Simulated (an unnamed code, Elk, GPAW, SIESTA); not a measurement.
## MgSe: programs and potentials compared

```
Se Mg
1.0
     0.00000    2.96893    2.96893
     2.96893    0.00000    2.96893
     2.96893    2.96893    0.00000
Se Mg
1 1
Direct
  0.75000 0.75000 0.75000
  0.00000 0.00000 0.00000
```

The cell comes from a database or a generator and needn't be the stable form of this composition.

Alike in all runs: task band structure; functional LDA; k mesh 8 × 8 × 8; occupations fermi-dirac, width 0.05 eV; no spin polarisation; no spin-orbit coupling. LDA stands for any of its common fits. Pressure is positive in compression and, in plane waves, holds the error of the finite cutoff. Gaps are the smaller of the mesh's and the band path's.

```tsv
program and potentials	plane-wave cutoff (eV)	notes	band gap (eV)	pressure (GPa)
GPAW, the program's PAW data sets (release 1.2.1) made for this functional	800	8 valence electrons an atom on average	?	?
unnamed code, all-electron LAPW, scalar-relativistic	-	-	2.40	-1.57
SIESTA, files PseudoDojo sr-lda-0.4.1-standard, DZP (energy shift 0.003 Ry; two zetas on semicore shells)	-	atomic basis; 13 valence electrons an atom on average	2.43	-0.47
Elk, all-electron APW+lo	-	-	2.40	-
```

Problem. Estimate from the other rows what the run with GPAW, the program's PAW data sets (release 1.2.1) made for this functional gave.

Solution. Band gap 2.41 eV; pressure -1.57 GPa. The other rows, which needn't bracket it: band gap 2.40 to 2.43; pressure -1.57 to -0.47.

Wall time with 2 atoms in the input: LDA band structure in the unnamed code, 15 s on one thread. The hosts were shared, so the times are rough. The unnamed code was a development build.
